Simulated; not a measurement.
# Zr2CN (R-3m): notebook

The runs below take Zr2CN through band structure, with PBEsol+U.

Everything below comes from runs of the program. Logs are shortened: lines on timing, memory, paths and dates and some standing lists are left out, and cuts for length are marked.

**1. Starting point**

Symmetry: R-3m, No. 166, trigonal system. The conventional cell has a = 3.290 Å, b = 3.290 Å, c = 16.118 Å, α = 90.00°, β = 90.00°, γ = 120.00°. Zr (site symmetry 3m) has 3 C at 2.32 Å and 3 N at 2.34 Å as nearest neighbours. N (site symmetry -3m) has 6 Zr at 2.34 Å as nearest neighbours. C (site symmetry -3m) has 6 Zr at 2.32 Å as nearest neighbours.

The cell comes from a database or a generator and needn't be the stable form of this composition.

**2. Band structure, PBEsol+U**

input.yaml

```yaml
crystal:
  lattice:
    - [1.644982798, 0.9497312612, 5.3726182906]
    - [-1.644982798, 0.9497312612, 5.3726182906]
    - [0.0, -1.8994625224, 5.3726182906]
  atoms:
    - { symbol: Zr, position: [0.25093274, 0.25093274, 0.25093274] }
    - { symbol: Zr, position: [0.74906726, 0.74906726, 0.74906726] }
    - { symbol: "N", position: [0.5, 0.5, 0.5] }
    - { symbol: C, position: [0.0, 0.0, 0.0] }
hamiltonian:
  xc: pbesol
  pseudopotentials: { kind: paw }
  hubbard: { sites: [{ species: Zr, l: d, u_eff: 5.0 }] }
kpoints:
  mp_grid: { grid: [9, 9, 9] }
  band_path:
    path:
      - [[0.0, 0.0, 0.0], [0.5, 0.0, 0.0], [0.5, 0.1874990153, -0.1874990153]]
      - [[0.8125009847, 0.5, 0.1874990153], [0.5, 0.5, 0.5], [0.0, 0.0, 0.0], [0.3437495077, 0.0, -0.3437495077]]
      - [[0.6562504923, 0.3437495077, 0.0], [0.5, 0.5, 0.0], [0.6562504923, 0.6562504923, 0.1874990153], [0.5, 0.5, 0.5]]
      - [[0.5, 0.0, 0.0], [0.8125009847, 0.3437495077, 0.3437495077]]
    npoints: 14
scf:
  occupations: { method: fermi_dirac, width: 0.05 }
  n_extra_bands: 10
output:
  forces: true
  stress: true
  eigenvalues: true
  fatbands: false
  write_density: true
  write_potential: true
  elf: true
  volumetric_format: npy
```

Potentials or basis: built-in PAW.

Command:

```console
$ dft run input.yaml --threads 2 --pin off --max-ram 5632MiB --backend cpu --events-out ev --progress --plain --runs-dir out
```

The program printed:

```text
Warning: RAYON_NUM_THREADS=2 ignored (pool sized by the plan → 2); use --threads N
basis.fft_grid_basis auto: the FFT boxes are laid along the combinations [[1, -1, 0], [0, 1, 0], [0, -1, 1]] of the cell's own vectors, 3.290, 5.699 and 3.290 Å long. The dense box has 24×40×24 points. Along the cell's own vectors, as sized, it would have 40×40×40, 2.78 times as many. Of the 12 symmetry operations that the crystal satisfies within crystal.symmetry.tolerance (time reversal apart; of a slab, those that keep its plane) the dense box along the cell's own vectors carries 12, and the one as laid loses 8 of those. basis.fft_grid_basis: typed keeps the cell's own vectors: state it where this run's energies or levels are differenced outside the engine with another run's, or held beside a run that keeps those vectors. Those combinations have planes normal to reciprocal vector 3, as the cell's own vectors have. Each planar average written beside output.write_density, output.write_potential has a row for each plane of the box: 24. The volumetric files lie along those combinations, not along the cell's own vectors: a cube or XSF file states them, and fields.json those of NumPy files.
Zr: projections on atomic orbitals take those of the free atom [Ar 3d10] 4s2 4p6 4d2 5s2, of charge +0.00 (hamiltonian.pseudopotentials.projection_atoms); the dataset's partial waves leave at most 4.4e-6 of an orbital's norm unspanned inside its sphere
N: projections on atomic orbitals take those of the free atom [He] 2s2 2p3, of charge +0.00 (hamiltonian.pseudopotentials.projection_atoms); the dataset's partial waves leave at most 9.3e-9 of an orbital's norm unspanned inside its sphere
C: projections on atomic orbitals take those of the free atom [He] 2s2 2p2, of charge +0.00 (hamiltonian.pseudopotentials.projection_atoms); the dataset's partial waves leave at most 3.7e-9 of an orbital's norm unspanned inside its sphere
scf.n_extra_bands = 10 over 17 filled bands (N_el = 33.0): the run solves 27 bands
Engine: dft, x86_64-unknown-linux-gnu
Pseudopotentials: kind: paw
Pseudopotential: Zr, paw, valence charge 12, recommended cutoff 420 eV (normal), Zr.paw
Pseudopotential: N, paw, valence charge 5, recommended cutoff 420 eV (normal), N.paw
Pseudopotential: C, paw, valence charge 4, recommended cutoff 420 eV (normal), C.paw
Functional definition: PBEsol
  exchange = pbesol_x
  correlation = pbesol_c
Crystal: 4 atoms, lattice volume = 50.362 Å³
Basis set: ecut = 420 eV, 1007 PW (Γ), FFT grids on a1−a2, a2, −a2+a3, exchange–correlation on 48×80×48 points (8 copies of the dense FFT grid, shifted against one another)
Bands: 27, of which v1, the nominal top of the filled ones, is band 17 counted from 1 (16 counted from 0)
Symmetry: 12 space group operations
Space group: R-3m (ITA 166), of the structure as read, at distance tolerance 3.7e-5 Å
k-points: 85 of 729
Non-local potential: Zr, projectors of the file, l = 0: 3, l = 1: 2, l = 2: 2, l = 3: 2
Non-local potential: N, projectors of the file, l = 0: 2, l = 1: 2, l = 2: 1
Non-local potential: C, projectors of the file, l = 0: 2, l = 1: 2, l = 2: 1
PAW form: soft (Blöchl's): semilocal exchange-correlation on the pseudo side does not see the compensation charge
PAW frozen core: Zr, regenerated for the run's functional, and the local potential with it (the file was generated under x = pbe(κ = 0.804, μ = 0.2195149727645171), c = pbe(β = 0.06672455060314922))
PAW frozen core: N, regenerated for the run's functional, and the local potential with it (the file was generated under x = pbe(κ = 0.804, μ = 0.2195149727645171), c = pbe(β = 0.06672455060314922))
PAW frozen core: C, regenerated for the run's functional, and the local potential with it (the file was generated under x = pbe(κ = 0.804, μ = 0.2195149727645171), c = pbe(β = 0.06672455060314922))
PAW one-centre angular grid: Zr, 590 points (default); XC on 64 Gauss nodes
PAW one-centre angular grid: N, 110 points (default); XC on 64 Gauss nodes
PAW one-centre angular grid: C, 110 points (default); XC on 64 Gauss nodes
[... 11 lines left out ...]
SCF iter   8: F=—  HF=-8878.376062 eV  |F-HF|=—  |Δ(HF+E_count)|=   4.82e-6  Δρ=2.50e-5  dr2=4.22e-7  ethr=1.35e-7  ⟨swp⟩=2.0  Hψ=2749  notcnv=0  defer=188
SCF iter   9: F=-8878.376062 eV  HF=-8878.376062 eV  |F-HF|=1.52e-8  |Δ(HF+E_count)|=   5.43e-8  Δρ=5.85e-6  dr2=2.59e-8  ethr=3.03e-10  ⟨swp⟩=13.6  Hψ=14192  notcnv=0
SCF 1 converged in 9 iterations: F = -8878.376062 eV  dr2 = 2.59e-8
NSCF: frozen V_eff on 130 k-points
SCF converged after 9 iterations
Free energy (F): -8878.376062 eV
Harris-Foulkes:  -8878.376062 eV  (|F-HF|=1.52e-8)
Internal energy: -8878.365410 eV  (E = F + TS)
E sigma→0 (E₀):  -8878.370736 eV
Entropy (-TS):   -0.010652 eV (-2.663 meV/atom)
Fermi energy:    17.077186 eV
--- Per-component energies (eV) ---
  E_band       = -78.010204
  E_kinetic    = 889.556796
  E_local      = -1228.286888  (includes V_loc(G=0)·N_el)
  E_nonlocal   = 228.959138
  E_hartree    = 366.657100
  E_xc         = -432.710082
  E_vxc        = -521.998147  (∫ρ·V_xc dr)
  E_hubbard    = 9.671161  (on-site DFT+U / exact-exchange correction)
  E_vhub       = 6.118748  (the Hubbard potential's part of the band-sum identity)
  E_paw        = -6015.324302  (= ΣΔE_a)
  E_vpaw       = -185.676060  (= ΣTr[D̂ρ^β])
  E_aug_tail   = 0.000139  (compensation charges beyond the density's cutoff)
  E_ewald      = -2697.269112
  E_core_change = 0.380640  (= ΣΔE_core)
  E_smearing   = -0.010652  (= −TS)
  E_closure    = 0.000000  (closes the sum)
  Σ components = -8878.376062   (vs F -8878.376062, Δ=0.00e0)
--- Forces (eV/Å), atoms counted from 1 ---
  atom   1  Zr     0.00000000     0.00000000     0.04976310
  atom   2  Zr     0.00000000    -0.00000000    -0.04976310
  atom   3  N      0.00000000     0.00000000     0.00000000
  atom   4  C     -0.00000000     0.00000000     0.00000000
  max |Σ_I F_I| component: 6.94e-18 eV/Å
--- Stress (GPa, compression-positive) ---
        0.640684       0.000000       0.000000
        0.000000       0.640684       0.000000
        0.000000       0.000000       0.500913
  P = ⅓ Tr σ = 0.5941 GPa (5.941 kbar)
--- Band table (eV; the first three rows and the last of 85) ---
  k-point 0: bands = ["-33.1571", "-33.0092", "-11.7684", "-10.9069", "-10.9069", "-10.8263", "-10.8214", "-10.8214", "1.5724", "6.4183", "10.1177", "12.2355", "12.2355", "15.5720", "15.7954", "15.7954", "17.4373", "17.4373", "17.4507", "18.9480", "18.9480", "20.3535", "20.8164", "20.8164", "21.1740", "22.4349", "25.5918"]
  k-point 1: bands = ["-33.1445", "-33.0097", "-11.7155", "-10.9815", "-10.9223", "-10.9156", "-10.8413", "-10.8388", "1.7111", "6.3870", "10.4018", "12.3224", "12.3355", "14.5764", "15.1458", "15.3647", "17.2938", "18.0267", "18.0273", "19.3020", "19.8047", "19.9857", "20.6974", "20.9012", "21.7759", "23.2529", "25.0246"]
  k-point 2: bands = ["-33.1079", "-33.0096", "-11.5819", "-11.1692", "-11.1453", "-10.9607", "-10.8928", "-10.8795", "2.0136", "6.4237", "11.0158", "12.1848", "12.5063", "13.4198", "14.3246", "14.7840", "17.0385", "19.0428", "19.0929", "19.3027", "20.2135", "20.4395", "20.6061", "21.2582", "23.2890", "23.8764", "25.0659"]
  k-point 84: bands = ["-33.0857", "-33.0755", "-11.3477", "-11.2959", "-10.9531", "-10.9111", "-10.8888", "-10.8514", "1.9451", "5.9329", "11.9560", "12.0138", "12.6953", "13.4334", "14.2445", "14.4348", "17.3212", "18.4856", "18.5851", "19.4354", "19.5510", "19.9435", "20.8444", "21.0998", "22.6468", "23.8738", "23.9733"]
Occupation matrices written to <dir>
```

bands.tsv:

```text
# k_distance	band_0	band_1	band_2	band_3	band_4	band_5	band_6	band_7	band_8	band_9	band_10	band_11	band_12	band_13	band_14	band_15	band_16	band_17	band_18	band_19	band_20	band_21	band_22	band_23	band_24	band_25	band_26
[... 151 lines left out ...]
7.132113	-50.086928	-50.075924	-28.795623	-28.650513	-28.213643	-28.183044	-28.050429	-28.002170	-14.742459	-10.075468	-6.757141	-5.048100	-4.787613	-3.932779	-2.926320	-2.139782	-1.654091	2.873120	3.692970	3.779324	3.791170	4.881159	4.921713	4.972551	6.508124	7.693185	8.099505
7.160390	-50.086880	-50.074963	-28.804441	-28.657241	-28.209330	-28.187177	-28.039251	-27.997649	-14.748696	-10.067306	-6.807721	-5.050839	-4.812881	-3.903174	-2.830343	-2.088523	-1.767686	3.025400	3.647036	3.731420	3.783044	4.879598	4.908253	4.946164	6.451069	7.694307	8.200398
```

Run time: 4.1 s. Hardware: 2 threads of Intel Xeon 6975P-C (Granite Rapids), shared host; peak memory 0.54 GiB.

What came out:

| Property | Result |
| --- | --- |
| Free energy | -8878.3761 eV |
| Pressure | 0.6 GPa |
| Largest force | 0.050 eV/Å |
| Band gap on the k mesh | none (metal or under the smearing width) |

Forces in eV/Å, atoms in the order of the input:
```
Zr   0.000  0.000  0.050
Zr   0.000  0.000 -0.050
N    0.000  0.000  0.000
C    0.000  0.000  0.000
```

Stress tensor (GPa, compression positive):
```
0.64 0.00 0.00
0.00 0.64 0.00
0.00 0.00 0.50
```

Levels at the corners of the path, in eV from the Fermi level:
```tsv
point	band 13	band 14	band 15	band 16	band 17	band 18	band 19	band 20
Γ	-4.84	-1.51	-1.28	-1.28	0.36	0.36	0.37	1.87
L	-4.76	-4.41	-3.60	-2.81	0.03	0.64	3.98	4.24
B1	-4.70	-3.85	-3.79	-3.25	1.00	1.40	3.16	3.43
B	-4.70	-3.85	-3.79	-3.25	1.00	1.40	3.16	3.43
Z	-4.30	-4.30	-2.82	-2.82	1.24	1.27	1.67	1.67
Γ	-4.84	-1.51	-1.28	-1.28	0.36	0.36	0.37	1.87
X	-4.70	-3.88	-3.75	-3.27	1.00	2.09	2.33	3.80
Q	-4.70	-3.88	-3.75	-3.27	1.00	2.09	2.33	3.80
F	-4.89	-3.74	-2.54	-2.13	-1.96	3.55	3.72	3.72
P1	-4.81	-3.90	-2.83	-2.09	-1.77	3.03	3.65	3.73
Z	-4.30	-4.30	-2.82	-2.82	1.24	1.27	1.67	1.67
L	-4.76	-4.41	-3.60	-2.81	0.03	0.64	3.98	4.24
P	-4.81	-3.90	-2.83	-2.09	-1.77	3.03	3.65	3.73
```

Eigenvalues of the final occupation matrices:
```
  site  spin  trace               eigenvalues
site 1     1   1.32  0.24 0.24 0.24 0.31 0.31
site 2     1   1.32  0.24 0.24 0.24 0.31 0.31
```

Caveat: U without spin polarisation on a metal has little footing; the PAW data sets come from PBE, with cores solved anew for the run's functional, which leaves a small shift of forces and pressure.

**3. Band structure, PBEsol+U**

Edit input.yaml of step 2 so:

```diff
@@ -13,3 +13,3 @@
   pseudopotentials: { kind: paw }
-  hubbard: { sites: [{ species: Zr, l: d, u_eff: 5.0 }] }
+  hubbard: { sites: [{ species: Zr, l: d, u_eff: 6.0 }] }
 kpoints:
@@ -31,5 +31 @@
   fatbands: false
-  write_density: true
-  write_potential: true
-  elf: true
-  volumetric_format: npy
```

Potentials or basis: built-in PAW.

Command:

```console
$ dft run input.yaml --threads 2 --pin off --max-ram 5632MiB --backend cpu --events-out ev --progress --plain --runs-dir out
```

Wall time 3.9 s (2 threads of Intel Xeon 6975P-C (Granite Rapids), shared host); peak memory 0.53 GiB.

Results (log left out):

```yaml
Free_energy: -8876.4523 eV
Pressure: 2.1 GPa
Largest_force: 0.076 eV/Å
Band_gap_on_the_k_mesh: none (metal or under the smearing width)
```

Forces in eV/Å, atoms in the order of the input:
```
Zr   0.000  0.000  0.076
Zr   0.000  0.000 -0.076
N    0.000  0.000  0.000
C    0.000  0.000  0.000
```

Stress tensor (GPa, compression positive):
```
2.21 0.00 0.00
0.00 2.21 0.00
0.00 0.00 1.94
```

Levels at the corners of the path, in eV from the Fermi level:
```tsv
point	band 14	band 15	band 16	band 17	band 18	band 19
Γ	-1.63	-1.40	-1.40	0.40	0.40	0.41
L	-4.52	-3.69	-2.89	0.04	0.62	3.97
B1	-3.95	-3.88	-3.34	1.00	1.38	3.16
B	-3.95	-3.88	-3.34	1.00	1.38	3.16
Z	-4.40	-2.89	-2.89	1.21	1.23	1.70
Γ	-1.63	-1.40	-1.40	0.40	0.40	0.41
X	-3.97	-3.84	-3.35	0.99	2.08	2.31
Q	-3.97	-3.84	-3.35	0.99	2.08	2.31
F	-3.88	-2.49	-2.26	-2.09	3.49	3.73
P1	-4.03	-2.87	-2.21	-1.82	3.01	3.60
Z	-4.40	-2.89	-2.89	1.21	1.23	1.70
L	-4.52	-3.69	-2.89	0.04	0.62	3.97
P	-4.03	-2.87	-2.21	-1.82	3.01	3.60
```

Eigenvalues of the final occupation matrices:
```csv
site,spin,trace,eigenvalues
site 1,1,1.30,0.23 0.23 0.23 0.30 0.30
site 2,1,1.30,0.23 0.23 0.23 0.30 0.30
```

Caveat: U without spin polarisation on a metal has little footing; the PAW data sets come from PBE, with cores solved anew for the run's functional, which leaves a small shift of forces and pressure.

**4. Band structure, PBEsol+U**

Edit input.yaml of step 3 so:

```diff
@@ -13,3 +13,3 @@
   pseudopotentials: { kind: paw }
-  hubbard: { sites: [{ species: Zr, l: d, u_eff: 6.0 }] }
+  hubbard: { sites: [{ species: Zr, l: d, u_eff: 8.0 }] }
 kpoints:
```

Command:

```console
$ dft run input.yaml --threads 2 --pin off --max-ram 5632MiB --backend cpu --events-out ev --progress --plain --runs-dir out
```

Wall time 4 s (2 threads of Intel Xeon 6975P-C (Granite Rapids), shared host); peak memory 0.53 GiB.

Results (log left out):

| Quantity | Value |
| --- | --- |
| Free energy | -8872.6705 eV |
| Pressure | 5.4 GPa |
| Largest force | 0.126 eV/Å |
| Band gap on the k mesh | none (metal or under the smearing width) |

Forces in eV/Å, atoms in the order of the input:
```
Zr   0.000  0.000  0.126
Zr   0.000  0.000 -0.126
N    0.000  0.000  0.000
C    0.000  0.000  0.000
```

Stress tensor (GPa, compression positive):
```
5.59 0.00 0.00
0.00 5.59 0.00
0.00 0.00 5.07
```

Levels at the corners of the path, in eV from the Fermi level:
```
point  band 13  band 14  band 15  band 16  band 17  band 18  band 19  band 20
    Γ    -5.14    -1.91    -1.67    -1.67     0.47     0.47     0.49     1.68
    L    -5.12    -4.78    -3.91    -3.09     0.04     0.56     3.96     4.27
   B1    -5.08    -4.17    -4.09    -3.55     0.98     1.34     3.13     3.42
    B    -5.08    -4.17    -4.09    -3.55     0.98     1.34     3.13     3.42
    Z    -4.64    -4.64    -3.06    -3.06     1.06     1.19     1.75     1.75
    Γ    -5.14    -1.91    -1.67    -1.67     0.47     0.47     0.49     1.68
    X    -5.07    -4.18    -4.06    -3.56     0.96     2.06     2.27     3.82
    Q    -5.07    -4.18    -4.06    -3.56     0.96     2.06     2.27     3.82
    F    -5.20    -4.20    -2.57    -2.40    -2.38     3.34     3.49     3.75
   P1    -5.13    -4.32    -3.01    -2.48    -1.88     2.95     3.44     3.65
    Z    -4.64    -4.64    -3.06    -3.06     1.06     1.19     1.75     1.75
    L    -5.12    -4.78    -3.91    -3.09     0.04     0.56     3.96     4.27
    P    -5.13    -4.32    -3.01    -2.48    -1.88     2.95     3.44     3.65
```

Eigenvalues of the final occupation matrices:
| site | spin | trace | eigenvalues |
| --- | --- | --- | --- |
| site 1 | 1 | 1.26 | 0.22 0.22 0.22 0.30 0.30 |
| site 2 | 1 | 1.26 | 0.22 0.22 0.22 0.30 0.30 |

Caveat: U without spin polarisation on a metal has little footing; the PAW data sets come from PBE, with cores solved anew for the run's functional, which leaves a small shift of forces and pressure.

**5. Summary**

| U | gap on the mesh (eV) | pressure (GPa) | largest force (eV/Å) |
| --- | --- | --- | --- |
| Zr d U = 5 eV | none | 0.6 | 0.05 |
| Zr d U = 6 eV | none | 2.1 | 0.08 |
| Zr d U = 8 eV | none | 5.4 | 0.13 |

Alike in all rows: task band structure; level PBEsol+U; potentials or basis built-in PAW; no spin polarisation; cell as given; k mesh 9 × 9 × 9; cutoff (eV) 420; smearing fermi-dirac 0.05 eV.

Every run on the cell as given and a fine mesh finds a metal.

Caveats: U without spin polarisation on a metal has little footing; the PAW data sets come from PBE, with cores solved anew for the run's functional, which leaves a small shift of forces and pressure.

Total energies depend on the potentials used, so only differences within one code and one set of settings carry meaning.
